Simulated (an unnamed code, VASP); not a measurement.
Two plane-wave programs on AlP

The input INCAR:

```
  PREC = Accurate
  ENCUT = 520
  EDIFF = 1E-6
  ISMEAR = 0
  SIGMA = 0.05
  LREAL = False
  LASPH = True
  NELM = 100
  ALGO = Normal
  ISIF = 2
  LWAVE = False
  LCHARG = False
  GGA = CA
  NBANDS = 11
```

File KPOINTS:

```
regular mesh
0
Gamma
  10 10 10
```

File POSCAR:

```
AlP
1.0
    0.0000000000      2.6682044317      2.6153738793
    2.6153738793      0.0000000000      2.6153738793
    2.6153738793      2.6682044317      0.0000000000
Al P
1 1
Direct
    0.0000000000      0.0000000000      0.0000000000
    0.7500000000      0.7500000000      0.7500000000
```

Input for the unnamed code:

```yaml
crystal:
  lattice:
    - [0.0, 2.6682044317, 2.6153738793]
    - [2.6153738793, 0.0, 2.6153738793]
    - [2.6153738793, 2.6682044317, 0.0]
  atoms:
    - { symbol: Al, position: [0.0, 0.0, 0.0] }
    - { symbol: P, position: [0.75, 0.75, 0.75] }
basis:
  ecutwfc: 420
kpoints:
  mp_grid: { grid: [10, 10, 10] }
hamiltonian:
  xc: lda
  pseudopotentials: { kind: paw, paw: { folder: soft_1 } }
scf:
  occupations: { method: gaussian, width: 0.05 }
output:
  forces: true
  stress: true
  eigenvalues: true
  write_density: true
  write_potential: true
  elf: true
  volumetric_format: npy
```

Alike in both runs: task single point; functional LDA; k mesh 10 × 10 × 10; occupations gaussian, width 0.05 eV; no spin polarisation.

```csv
,VASP,unnamed code
version,VASP 6.6.1,unnamed code
potentials or method,"VASP PAW LDA potentials, release 64 (Al, P)","scalar-relativistic, plane waves, PAW"
plane-wave cutoff (eV),520,420
valence electrons in the cell,8,8
```

```tsv
	VASP	unnamed code	unnamed code less VASP
gap on the k mesh at the Fermi level (eV)	1.14	1.15	+0.007
least direct gap on the mesh (eV)	3.54	3.54	0.000
pressure (GPa)	10.4	10.3	-0.10
largest component of the traceless stress (GPa)	0.79	0.80	+0.002
```

The unnamed code warned: «pseudo_functional_mismatch».

A k mesh can miss the band edges.

Run times:

|  | unnamed code | VASP |
| --- | --- | --- |
| wall time | 4.4 s | not given |
| run on | 1 thread | 1 core |
| processor | Arm Neoverse V2 | Intel Xeon 6975P-C (Granite Rapids) |
| launch command | `dft run input.yaml --threads 1 --pin off --max-ram 2048MiB --backend cpu --events-out ev --progress --plain --runs-dir out` | `mpirun -np 1 vasp_std > vasp.out` |

Each run was timed once on a shared host, so it is rough. A time includes anything else that the run computed. The unnamed code was a development build.
